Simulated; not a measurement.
E(M) for EuP (Fm-3m)

The source of the geometry is a structure from the Materials Project; atoms and cell stay fixed.

Common settings: PBE, 8×8×8 k mesh, Fermi–Dirac smearing of 0.05 eV. PAW means the unnamed code on its default frozen-core files; LAPW is all-electron LAPW in the unnamed code. Site moments are integrated in spheres about the atoms, whose radii differ between the methods.

The first input and its command:

```yaml
crystal:
  lattice:
    - [0.0, 2.9580733393, 2.9580733393]
    - [2.9580733393, 0.0, 2.9580733393]
    - [2.9580733393, 2.9580733393, 0.0]
  atoms:
    - { symbol: Eu, position: [0.0, 0.0, 0.0], spin: 7.0 }
    - { symbol: P, position: [0.5, 0.5, 0.5] }
magnetization:
  spin_polarized: true
kpoints:
  mp_grid: { grid: [8, 8, 8] }
scf:
  occupations: { method: fermi_dirac, width: 0.05 }
hamiltonian:
  xc: pbe
  pseudopotentials: { kind: paw }
output:
  forces: true
  stress: true
  eigenvalues: true
  populations: true
  dos: { projected: true, de: 0.1, e_range: [-8, 5] }
  write_density: true
  write_potential: true
  elf: true
  volumetric_format: npy
```

Command: `dft run input.yaml --threads 1 --pin off --max-ram 3072MiB --backend cpu --events-out ev --progress --plain --runs-dir out`

The input for «total moment held at 6.85 μB» by PAW differs from it in these lines, output keys apart:

```diff
-    - { symbol: Eu, position: [0.0, 0.0, 0.0], spin: 7.0 }
-    - { symbol: P, position: [0.5, 0.5, 0.5] }
+    - { symbol: Eu, position: [0.0, 0.0, 0.0], spin: 7.057 }
+    - { symbol: P, position: [0.5, 0.5, 0.5], spin: -0.207 }
+  initial_magnetization: 6.85
+  spin_locking: { lock_magnetization: hard }
```

The input for «total moment held at 5.6 μB» by LAPW differs from it in these lines, output keys apart:

```diff
-    - { symbol: Eu, position: [0.0, 0.0, 0.0], spin: 7.0 }
-    - { symbol: P, position: [0.5, 0.5, 0.5] }
+    - { symbol: Eu, position: [0.0, 0.0, 0.0], spin: 5.769 }
+    - { symbol: P, position: [0.5, 0.5, 0.5], spin: -0.169 }
+  initial_magnetization: 5.6
+  spin_locking: { lock_magnetization: hard }
-  pseudopotentials: { kind: paw }
+  pseudopotentials: { kind: all_electron, lapw: { basis_error: 0.0005 } }
```

Each run fixes M = N↑ − N↓ with two Fermi levels; the holding field B = (E_F↑ − E_F↓)/2μB is the slope of the free energy against M over μB. Energies count from each method's free run. The held moment starts on the atoms that carry the free run's moments.

Does the cell keep a net moment when the moments are free, and how does its energy change with a held moment?

The free run ends with M = 6.22 μB per cell. 
```json
{"M (μB/cell)": "5.60", "ΔF PAW (meV/cell)": "+397.4", "ΔF LAPW (meV/cell)": "+399.1", "B, PAW (T)": "-21029", "largest site moment, PAW (μB)": "6.26", "pressure, PAW (GPa)": "-2.5"}
{"M (μB/cell)": "6.85", "ΔF PAW (meV/cell)": "+100.0", "ΔF LAPW (meV/cell)": "+98.2", "B, PAW (T)": "+5745", "largest site moment, PAW (μB)": "6.52", "pressure, PAW (GPa)": "-0.8"}
{"M (μB/cell)": "7.78", "ΔF PAW (meV/cell)": "+679.0", "ΔF LAPW (meV/cell)": "–", "B, PAW (T)": "+16233", "largest site moment, PAW (μB)": "6.75", "pressure, PAW (GPa)": "1.2"}
{"M (μB/cell)": "9.34", "ΔF PAW (meV/cell)": "+3006.8", "ΔF LAPW (meV/cell)": "+3000.4", "B, PAW (T)": "+32540", "largest site moment, PAW (μB)": "7.07", "pressure, PAW (GPa)": "3.5"}
```

Against an unpolarised PAW run, spin polarisation gains 3253.2 meV per atom; the pressure goes from -5.6 to -1.5 GPa.

Check μB·B = dF/dM between M = 6.85 and 7.78 μB with the PAW numbers.

ΔF/ΔM = +579.1 meV / 0.93 = +622.6 meV per μB, which is +10757 T with μB = 0.05788 meV/T. The mean of the two holding fields is +10989 T. The slope equals the mean of B over the step, so the two agree where B(M) is nearly straight between its ends, and here they lie within a tenth of each other.

Separate runs put a uniform field on the spins (g = 2):

```csv
field (T),M PAW (μB/cell),M LAPW (μB/cell)
300,6.257,6.260
600,6.290,6.294
```

Without U a semilocal functional puts the f levels too near the Fermi level, which can change moments and the order of magnetic states; site and cell moments are spin moments. Spin–orbit coupling is left out although heavy atoms are present. With open f shells a run can end in a state that isn't the lowest. These are results for the start and cell typed. The real compound can order otherwise, in a larger cell, or not at all, since semilocal functionals at zero temperature often overstate magnetism. Left out because they would open the f shell, whose fillings are many: PAW, total moment held at 0 μB; LAPW, total moment held at 0 μB; PAW, total moment held at 2.05 μB; PAW, total moment held at 4.17 μB; and 1 more. Left out because it didn't converge or finish: Elk, total moment held at 4.17 μB.

Time and hardware: 14 timed runs behind this (inputs of 2 atoms) took 4.7 to 41 s of wall time each (median 6.6 s), on one thread of Arm Neoverse V2. The hosts were shared, and the unnamed code was a development build.
